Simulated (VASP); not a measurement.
## Sn4Pd: relaxation of cell and atoms with PBEsol

Sn4Pd:

```
Sn Pd
1.0
     3.22085   -5.72260    0.00000
     3.22085    5.72260    0.00000
     0.00000    0.00000    6.38860
Sn Pd
8 2
Cartesian
  5.3545 -1.4500 5.3032
  1.0872 1.4500 5.3032
  5.3545 1.4500 1.0854
  1.0872 -1.4500 1.0854
  4.3080 1.4500 4.2797
  2.1337 -1.4500 4.2797
  4.3080 -1.4500 2.1089
  2.1337 1.4500 2.1089
  3.2208 0.0000 0.0000
  0.0000 0.0000 3.1943
```

```
Program                : VASP 6.6.1
Task                   : relaxation of cell and atoms
Functional             : PBEsol
Potentials or basis    : VASP PAW PBE potentials, release 64 (Sn_d, Pd)
Cutoff                 : 600 eV
k mesh                 : 8 × 8 × 6
Occupations            : methfessel-paxton, width 0.1 eV
Spin                   : no spin polarisation
Further INCAR settings : ALGO = Normal; EDIFF = 1e-06; IBRION = 2; EDIFFG = -0.01; NSW = 90; ISIF = 3
```

The relaxed volume is 23.53 Å³/atom and the relaxed cell is a = 6.578 Å, b = 6.578 Å, c = 6.382 Å, α = 90.00°, β = 90.00°, γ = 121.55°. The space group after relaxing (to 0.05 Å) is Ccce (No. 68) and the energy gained by relaxing is 0.2 meV/atom. The ionic steps are 4. The pressure after relaxing is 0.0 GPa. The largest force after relaxing is 0.008 eV/Å and the band gap on the k mesh is none (metal or under the smearing width).

Forces on the atoms (eV/Å):
```
Sn  -0.003  0.007 -0.001
Sn   0.003 -0.007 -0.001
Sn  -0.003 -0.007  0.001
Sn   0.003  0.007  0.001
Sn   0.003 -0.007  0.001
Sn  -0.003  0.007  0.001
Sn   0.003  0.007 -0.001
Sn  -0.003 -0.007 -0.001
Pd   0.000  0.000  0.000
Pd   0.000  0.000  0.000
```

The path:
```csv
step,energy change (eV),largest force (eV/Å),pressure (GPa),volume (Å³)
1,0.0000,0.0549,-0.17,235.50
2,-0.0017,0.0132,0.18,234.68
3,-0.0017,0.0167,0.16,234.74
4,-0.0023,0.0081,0.01,235.32
```

Final structure:
```yaml
crystal:
  lattice:
    - [3.21137, -5.74050, 0.00000]
    - [3.21137, 5.74050, 0.00000]
    - [0.00000, 0.00000, 6.38235]
  atoms:
    - { symbol: Sn, position: [0.95771, 0.70501, 0.83013] }
    - { symbol: Sn, position: [0.04229, 0.29499, 0.83013] }
    - { symbol: Sn, position: [0.70501, 0.95771, 0.16987] }
    - { symbol: Sn, position: [0.29499, 0.04229, 0.16987] }
    - { symbol: Sn, position: [0.54229, 0.79499, 0.66987] }
    - { symbol: Sn, position: [0.45771, 0.20501, 0.66987] }
    - { symbol: Sn, position: [0.79499, 0.54229, 0.33013] }
    - { symbol: Sn, position: [0.20501, 0.45771, 0.33013] }
    - { symbol: Pd, position: [0.50000, 0.50000, 0.00000] }
    - { symbol: Pd, position: [0.00000, 0.00000, 0.50000] }
```

Levels at points of the mesh, in eV from the Fermi level:
| k point | band 64 | band 65 | band 66 | band 67 | band 68 | band 69 |
| --- | --- | --- | --- | --- | --- | --- |
| (0.00, 0.00, 0.00) | -2.01 | -0.87 | -0.44 | -0.26 | -0.24 | 0.08 |
| (0.50, 0.00, 0.00) | -1.49 | -0.94 | -0.94 | 1.13 | 1.13 | 1.50 |
| (0.50, 0.50, 0.00) | -1.37 | -0.94 | -0.26 | 0.04 | 1.00 | 1.33 |
| (0.00, 0.00, 0.50) | -2.50 | -1.05 | -1.05 | 2.58 | 2.58 | 2.86 |
| (0.50, 0.00, 0.50) | -0.96 | -0.35 | -0.35 | 0.33 | 0.33 | 1.20 |
| (0.50, 0.50, 0.50) | -0.80 | -0.18 | -0.18 | 0.53 | 0.53 | 0.97 |

Wall time 17 min on 4 MPI ranks on AMD EPYC 9R14 (Zen 4), on a shared host, peak memory 1.4 GiB a rank.

Caveat: the PAW data sets were made with another functional, which shifts forces and pressure a little.
